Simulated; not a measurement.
The geometry is COD entry 1517937, unchecked; take it as a test cell. The listed cell was then made from it by scaling, straining or moving an atom.

An input for CsAu: DFT, PBE, all-electron PAW with datasets made for the crystal, scalar-relativistic.

```yaml
crystal:
  lattice:
    - [4.2160482381, 0.0, 0.0]
    - [0.0, 4.2160482381, 0.0]
    - [0.0, 0.0, 4.34316]
  atoms:
    - { symbol: Cs, position: [0.5, 0.5, 0.5] }
    - { symbol: Au, position: [0.0, 0.0, 0.0] }
kpoints:
  mp_grid: { grid: [8, 8, 8] }
scf:
  occupations: { method: fermi_dirac, width: 0.05 }
hamiltonian:
  xc: pbe
  pseudopotentials: { kind: all_electron, datasets: crystal }
output:
  forces: true
  stress: true
  eigenvalues: true
  efg: { contact_densities: true }
```

The results part of the log:

```
SCF 1 converged in 9 iterations: F = -729111.060406 eV  dr2 = 7.89e-9
  Residual-converged pass: ⟨swp⟩=4.0  Hψ=2929  notcnv=0  max |occ|·‖R‖ = 5.2e-6 eV (tolerance 5.3e-6 eV)  dr2=7.76e-9  dr2_onsite=3.40e-9  max |Δocc| = 6.3e-9
  greatest PAW one-centre occupation: 0.920 electrons in one spin orbital (limit 2), on the Cs atom at site 0 (counted from 0), in its partial waves of l = 0
SCF converged after 9 iterations
Free energy (F): -729111.060406 eV
Harris-Foulkes:  -729111.060406 eV  (|F-HF|=3.49e-9)
Internal energy: -729111.060405 eV  (E = F + TS)
E sigma→0 (E₀):  -729111.060405 eV
Entropy (-TS):   -0.000000 eV (-0.000 meV/atom)
Past the cutoff: the bands carry plane waves up to 1.75 times it, of which those up to 1.5 times it add -0.000417 eV an atom, each by itself; the spheres take 0.000572 eV an atom off the energy for waves past 1.75 times it
By the cutoff:   a pressure is off by up to 0.007 GPa (1.2 times the spheres' own share and the shells' term, over an atom's volume, and 0.004 GPa: a bound that held against runs at twice the plane waves)
Past the cutoffs: a stress includes 0.0017 GPa for waves and charges beyond them, in addition to the slope of what the spheres take
In the spheres:  the bands' charges fall short by 8.2e-7 e at most (sound up to 1e-3), those of shells solved beside the bands by 3.9e-7 e (sound up to 5e-4)
Fermi energy:    10.222186 eV
--- Per-component energies (eV) ---
  The terms above E_closure are by the made datasets' own strengths, without shells solved beside the bands.
--- Forces (eV/Å), atoms counted from 1 ---
  atom   1  Cs     0.00000000     0.00000000     0.00000000
  atom   2  Au    -0.00000000     0.00000000     0.00000000
  max |Σ_I F_I| component: 6.90e-30 eV/Å
--- Stress (GPa, compression-positive) ---
        1.099710       0.000000       0.000000
        0.000000       1.099710       0.000000
        0.000000       0.000000       0.733225
  P = ⅓ Tr σ = 0.9775 GPa (9.775 kbar)
  It holds what live shells' own plane waves past their cutoff add
--- PAW observables at the nuclei: V_zz in 10²¹ V/m², potentials from the cell's mean, atoms counted from 1 ---
  atom   1  Cs V_zz =    -1.318548   η = 0.0000   by run symmetry: allowed
            electrostatic potential = -9376.139381 V   contact ρ = 1900316.310822 e/Å³
  atom   2  Au V_zz =    +1.279322   η = 0.0000   by run symmetry: allowed
            electrostatic potential = -16449.539236 V   contact ρ = 13071254.830330 e/Å³
--- Band table (eV; the first three rows and the last of 75) ---
  k-point 0: bands = ["-11.7190", "1.6776", "1.7384", "1.7384", "6.7311", "7.2424", "7.2496", "7.6443", "7.6443", "7.6830", "13.7856", "13.8027"]
  k-point 1: bands = ["-11.7126", "1.5519", "1.7435", "1.7435", "6.9454", "7.2622", "7.3025", "7.6493", "7.6493", "7.6868", "13.6141", "13.7771"]
  k-point 2: bands = ["-11.6970", "1.2757", "1.7559", "1.7559", "7.2929", "7.3945", "7.5571", "7.6625", "7.6625", "7.6960", "12.6338", "13.7556"]
  k-point 74: bands = ["-11.5659", "1.1546", "1.1546", "1.2588", "7.6758", "7.6766", "7.6766", "7.8625", "7.9138", "9.7703", "11.2978", "11.3588"]
```

The run behind this (2 atoms in its input) took 8.4 s of wall time on one thread (processor not recorded). The program was a development build.
